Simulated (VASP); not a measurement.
Wanted: the native input for a VASP 6.6.1 run.

| Item | Value |
| --- | --- |
| Task | density of states |
| Functional | SCAN |
| Potentials or basis | VASP PAW PBE potentials, release 64 (Ti_sv, O) |
| Cutoff | 520 eV |
| k mesh | 10 × 10 × 8 |
| Occupations | tetrahedron |
| Spin | no spin polarisation |
| Further INCAR settings | ALGO = Normal; EDIFF = 1e-06; NBANDS = 16 |

The structure of TiO lies in TiO.cif:

```cif
data_TiO
_cell_length_a 3.03100000
_cell_length_b 3.03100000
_cell_length_c 3.23770000
_cell_angle_alpha 90.00000000
_cell_angle_beta 90.00000000
_cell_angle_gamma 120.00000000
_space_group_name_H-M_alt 'P-6m2'
_space_group_name_Hall 'P -6 2'
_space_group_IT_number 187
loop_
_space_group_symop_operation_xyz
'x,y,z'
'-x+y,-x,-z'
'-y,x-y,z'
'x,y,-z'
'-x+y,-x,z'
'-y,x-y,-z'
'-y,-x,-z'
'x,x-y,z'
'-x+y,y,-z'
'-y,-x,z'
'x,x-y,-z'
'-x+y,y,z'
loop_
_atom_site_label
_atom_site_type_symbol
_atom_site_symmetry_multiplicity
_atom_site_Wyckoff_symbol
_atom_site_fract_x
_atom_site_fract_y
_atom_site_fract_z
_atom_site_occupancy
Ti1 Ti 1 e 0.6666666667 0.3333333333 0.0000000000 1
O1 O 1 b 0.0000000000 0.0000000000 0.5000000000 1
```

The structure of TiO lies in POSCAR:

```
Ti O 
 1.0000000000000000
     3.0310000000000001    0.0000000000000000    0.0000000000000000
    -1.5154999999999994    2.6249229988706340    0.0000000000000000
     0.0000000000000000    0.0000000000000000    3.2376999999999998
 Ti  O  
   1   1
Cartesian
  1.5155000001515502  0.8749743328693805  0.0000000000000000
  0.0000000000000000  0.0000000000000000  1.6188499999999997
```

These files were run (other wordings do the same):

INCAR

```
  PREC = Accurate
  ENCUT = 520
  EDIFF = 1E-6
  ISMEAR = -5
  SIGMA = 0.05
  LREAL = F
  LASPH = T
  NELM = 80
  ALGO = Normal
  ISIF = 2
  LWAVE = F
  LCHARG = F
  LMAXMIX = 4
  METAGGA = SCAN
  LMIXTAU = T
  LORBIT = 11
  NBANDS = 16
  NEDOS = 2001
```

KPOINTS

```
Automatic mesh
0
Gamma
  10 10 8
```

Potentials or basis: VASP PAW PBE potentials, release 64 (Ti_sv, O).

Run with:

```console
$ ase convert -i cif -o vasp TiO.cif POSCAR
$ cat potpaw_PBE.64/Ti_sv/POTCAR potpaw_PBE.64/O/POTCAR > POTCAR
$ mpirun -np 1 vasp_std > vasp.out
```

Results of the run:

```
Pressure                                              : -39.8 GPa
Band gap on the k mesh                                : 0.17 eV, direct
Valence electrons inside the program's atomic spheres : Ti 9.98; O 4.94
```

Caveat: the pressure on the cell as given is tens of GPa; the PAW data sets were made with another functional, which shifts forces and pressure a little.

Wall time 81 s on 1 thread of AMD EPYC 9R45 (Zen 5), on a shared host, peak memory 0.13 GiB.
